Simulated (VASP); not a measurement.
Crystal: SrCoO3.

```
Sr Co O
1.0
     3.82890    0.00000    0.00000
     0.00000    3.82890    0.00000
     0.00000    0.00000    3.82890
Sr Co O
1 1 3
Direct
  0.00000 0.00000 0.00000
  0.50000 0.50000 0.50000
  0.50000 0.00000 0.50000
  0.00000 0.50000 0.50000
  0.50000 0.50000 0.00000
```

| Item | Value |
| --- | --- |
| Program | VASP 6.6.1 |
| Task | relaxation of cell and atoms |
| Functional | LDA |
| Potentials or basis | VASP PAW LDA potentials, release 64 (Sr_sv, Co, O) |
| Cutoff | 600 eV |
| k mesh | 7 × 7 × 7 |
| Occupations | fermi-dirac, width 0.05 eV |
| Spin | collinear spin, ferromagnetic start |
| Starting moments | [0.0, 2.0, 0.0, 0.0, 0.0] μB |
| Hubbard terms | Co d U = 6 eV |

At the start: pressure -9.7 GPa; volume 11.23 Å³/atom.

Question: Where does the relaxation end?

Answer: Over 4 steps the energy falls by 23.5 meV/atom and the volume is 10.47 Å³/atom (-6.7 %); space group Pm-3m (No. 221, to 0.05 Å); moment 3.52 μB per cell.

Step by step:
| step | energy change (eV) | largest force (eV/Å) | pressure (GPa) | volume (Å³) |
| --- | --- | --- | --- | --- |
| 1 | 0.0000 | 0.0000 | -9.73 | 56.13 |
| 2 | -0.0915 | 0.0000 | 5.51 | 50.77 |
| 3 | -0.1175 | 0.0000 | -0.23 | 52.42 |
| 4 | -0.1176 | 0.0000 | 0.01 | 52.35 |

Final structure:
```cif
data_structure
_symmetry_space_group_name_H-M 'P 1'
_symmetry_Int_Tables_number 1
_cell_length_a 3.7408
_cell_length_b 3.7408
_cell_length_c 3.7408
_cell_angle_alpha 90.000
_cell_angle_beta 90.000
_cell_angle_gamma 90.000
_cell_volume 52.35
loop_
_atom_site_label
_atom_site_type_symbol
_atom_site_fract_x
_atom_site_fract_y
_atom_site_fract_z
_atom_site_occupancy
Sr1 Sr 0.00000 0.00000 0.00000 1
Co1 Co 0.50000 0.50000 0.50000 1
O1 O 0.50000 0.00000 0.50000 1
O2 O 0.00000 0.50000 0.50000 1
O3 O 0.50000 0.50000 0.00000 1
```

Caveat: a cell with one magnetic atom can't hold antiferromagnetic order, which such compounds often take.

Cost: the LDA+U cell relaxation behind this (5 atoms in its input) took 3.7 min of wall time on one MPI rank of Intel Xeon Platinum 8488C (Sapphire Rapids). Launch command: `mpirun -np 1 vasp_std > vasp.out`. The host was shared, so the time is rough.
